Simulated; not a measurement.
**Calculated quadrupolar parameters for LuVO₄**

The cell is an entry of the Crystallography Open Database (COD), ions relaxed with PBE at fixed cell.

Space group I4_1/amd:1 (No. 141); a = 7.0242, c = 6.2355 Å.

| site | Wyckoff | site symmetry | x | y | z |
| --- | --- | --- | --- | --- | --- |
| Lu | 4a | -4m2 | 0.0000 | 0.5000 | 0.2500 |
| V | 4b | -4m2 | 0.0000 | 0.0000 | 0.5000 |
| O | 16h | .m. | 0.0000 | 0.1878 | 0.3249 |

One atom of each set is listed; the run and its k-mesh use a cell of 12 atoms with edges of 5.86, 5.86, 5.86 Å.

Level of theory: DFT, PBE, plane waves and PAW, scalar-relativistic, 420 eV cutoff, Γ-centred 5×5×5 k-points, Fermi–Dirac smearing 0.02 eV.

V_zz is the principal component of the electric field gradient with the largest magnitude, η = (V_xx − V_yy)/V_zz and C_Q = eQV_zz/h.

176Lu: I = 7, Q = 4970 mb; V-51: I = 7/2, Q = -52.00 mb; 17O: I = 5/2, Q = -25.58 mb. Quadrupole moments are those of Pyykkö's year-2017 table.

```tsv
site	atoms	first shell	V_zz (10²¹ V/m²)	η	C_Q (MHz)
Lu	2	8 O at 2.24–2.42 Å	14.42	0.00	1733
V	2	4 O at 1.71 Å	-3.31	0.00	4.16
O	8	1 V at 1.71 Å; also 2 Lu at 2.24–2.42 Å	-2.00	0.84	1.24
```

An axis of threefold or higher order runs through Lu and V, so V_zz lies along it and η is zero.

Without spin–orbit coupling the gradients at and beside Lu can be off by some per cent, at some sites by more.

The run behind this (12 atoms in its input) took 58 s (wall time) on one thread of Arm Neoverse V1. Command: `dft run input.yaml --threads 1 --pin off --max-ram 2560MiB --backend cpu --events-out ev --progress --plain --runs-dir out`. The host was shared, so the time is rough. The program was a development build.
